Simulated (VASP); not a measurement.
Runs of VASP 6.6.1 on HgS. The structure is cubic, space group Fm-3m (No. 225). Conventional cell: a = 5.180 Å, b = 5.180 Å, c = 5.180 Å, α = 90.00°, β = 90.00°, γ = 90.00°. Hg (site symmetry m-3m) has 6 S at 2.59 Å as nearest neighbours. S (site symmetry m-3m) has 6 Hg at 2.59 Å as nearest neighbours. Measurements of this composition are mostly on another form, of space group No. 152.

```tsv
cell	k mesh	gap on the mesh (eV)	pressure (GPa)
Fm-3m, 17.38 Å³/atom	12 × 12 × 12	none	(a)
Fm-3m, 16.55 Å³/atom	12 × 12 × 12	none	30.6
Fm-3m, 19.86 Å³/atom	12 × 12 × 12	none	3.8
Fm-3m, 21.74 Å³/atom	10 × 10 × 10	none	-3.0
```

Alike in all rows: task single point; level PBE+D3(BJ); potentials or basis VASP PAW PBE potentials, release 64 (Hg, S); no spin polarisation; cutoff (eV) 520; smearing gaussian 0.05 eV.

Task: Fill in the values left out.

Result: (a) 21.3.

Caveats: pairwise dispersion overbinds metals, which lowers pressure and volume; so large a pressure means that the cell lies far from this level's equilibrium, or that cutoff or potentials fall short (some runs); the pressure on the cell as given is tens of GPa (some runs).

A k mesh can miss the band edges, and the runs leave out spin-orbit coupling on Hg.

A gap of «none» marks a metal or a gap under the smearing width.

Cost: 4 timed runs behind this (PBE+D3(BJ) single point; inputs of 2 atoms) took 22 to 33 s of wall time each, on one MPI rank of Intel Xeon Platinum 8559C (Emerald Rapids). Launch command: `mpirun -np 1 vasp_std > vasp.out`. The hosts were shared with other jobs.
